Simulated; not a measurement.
## Levels of theory for In2Te3 (Imm2)

All numbers come from a plane-wave code. No magnetic order and no zero-point or thermal motion.

Structure: a 5-atom cell of In2Te3 (Imm2) from a materials database, at its r2SCAN minimum. Space group Imm2 (No. 44), orthorhombic; conventional cell a = 4.420 Å, b = 13.323 Å, c = 6.348 Å, 37.38 Å³ an atom. In is surrounded by 4 Te at 2.74–2.86 Å; Te is surrounded by 3 In at 2.84–2.86 Å; Te is surrounded by 2 In at 2.74 Å.

Relaxed lattice by functional, symmetry kept:
```csv
functional,k mesh,a (Å),b (Å),c (Å),volume (Å³/atom)
PBE,6×6×6,4.463,13.402,6.397,38.26
r2SCAN,6×6×6,4.420,13.323,6.348,37.38
PBEsol,6×6×6,4.366,13.045,6.153,35.04
LDA,6×6×6,4.319,12.879,6.066,33.74
```

Gaps on the r2SCAN cell, each the least over its mesh and the special points:

| level | k mesh | gap (eV) | kind | edges | least direct gap (eV) |
| --- | --- | --- | --- | --- | --- |
| LDA | 8×8×8 | 0.01 | indirect | X → Γ | 0.07 |
| PBE | 8×8×8 | 0.19 | indirect | X → Γ | 0.26 |
| PBE+SOC | 8×8×8 | 0.20 | direct | Γ | 0.20 |
| r2SCAN | 8×8×8 | 0.56 | indirect | X → Γ | 0.63 |
| HSE06 | 4×4×4 | 0.92 | indirect | X → Γ | 0.98 |
| PBE0 | 4×4×4 | 1.54 | indirect | X → Γ | 1.60 |

PBE, PBE+SOC: smearing of 0.02 eV; the others have fixed occupations.
Wave cutoffs: 420 eV, 500 eV (r2SCAN). Gaps under 0.1 eV (LDA) can't be told from a closed one: the bands may be in normal order or already inverted, which a gap's size doesn't show.

HSE06 gives an indirect gap of 0.92 eV, from X to Γ; the least direct gap is 0.98 eV at Γ. Spin-orbit coupling changes the PBE gap by +0.01 eV, to 0.20 eV, and turns it direct. With so small a gap spin-orbit coupling can invert the bands, which the size of the gap doesn't show: the edges may have crossed and parted again.

r2SCAN covers 50 % of the step from PBE to HSE06. For gaps to 0.1 eV, spin-orbit coupling (up to 0.06 eV here) is at the margin. The levels disagree on the kind of gap: direct with PBE+SOC; indirect with LDA, PBE, r2SCAN, HSE06, PBE0.

Only the levels marked +SOC include spin-orbit coupling.

Cost: 10 timed runs behind this (inputs of 5 atoms) took 50 s to 4.1 min of wall time each (median 73 s), on 2 threads of AMD EPYC 7R13 (Zen 3), plus one NVIDIA H100 GPU for 3 of the runs. Of these: LDA single point, 50 s on 2 threads; LDA relaxation, 57 s on 2 threads; PBE relaxation, 62 s on 2 threads; PBEsol relaxation, 2 min on 2 threads; r2SCAN relaxation, 2.3 min on 2 threads; PBE0 single point, 4.1 min on one NVIDIA H100 GPU, with 2 threads. Each time covers all that its run computed. The hosts were shared with other jobs. The program was a development build.
